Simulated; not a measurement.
**ZrS₂: one atom moved over a plane**

Theory: DFT PBEsol, scalar-relativistic, plane waves, PAW. The runs took a 420 eV cutoff, a Γ-centred 12×12×6 mesh and Gaussian smearing (0.05 eV). No spin polarisation. Energies are free energies at this smearing, counted from the undisturbed cell; pressure is positive in compression.

Reference structure (as given, not relaxed at this level; it stands at -0.4 GPa):

```
Zr S
1.0
     3.63000    0.00000    0.00000
    -1.81500    3.14367    0.00000
     0.00000    0.00000    5.85000
Zr S
1 2
Direct
  0.00000 0.00000 0.00000
  0.33333 0.66667 0.24920
  0.66667 0.33333 0.75080
```

The cell holds layers and no dispersion correction was added, so their binding is poorly described.

Atom 2 (S) is moved by p along (1.000, 0.000, 0.000) and q along (0.000, 0.000, 1.000) (Å), all else fixed. Points are written (p, q).

Energy above the undisturbed cell in eV/cell (a dash: not computed):

```
 p \ q  -0.300  -0.150  0.000  0.150  0.300
-0.300    0.93    0.44   0.21   0.22   0.45
-0.150    0.54    0.18   0.05   0.14   0.42
 0.000    0.42    0.10   0.00   0.11   0.41
 0.150    0.54    0.18   0.05   0.14   0.42
 0.300    0.93    0.44   0.21   0.22   0.45
```

Pressure in GPa:

```
 p \ q  -0.300  -0.150  0.000  0.150  0.300
-0.300    12.9     6.7    1.4   -2.9   -6.3
-0.150    10.4     4.9    0.1   -3.9   -7.0
 0.000     9.6     4.2   -0.4   -4.2   -7.2
 0.150    10.4     4.9    0.1   -3.9   -7.0
 0.300    12.9     6.7    1.4   -2.9   -6.3
```

Gap on the k-mesh in eV:

```
 p \ q  -0.300  -0.150  0.000  0.150  0.300
-0.300    0.89    0.74   0.64   0.55   0.35
-0.150    1.08    0.85   0.65   0.52   0.26
 0.000    1.32    0.99   0.72   0.53   0.27
 0.150    1.08    0.85   0.65   0.52   0.26
 0.300    0.89    0.74   0.64   0.55   0.35
```

Cost: 15 runs of about 15 core-minutes in all, on Intel Xeon Processor @ 2.50GHz (Skylake/Cascade Lake) (shared hosts).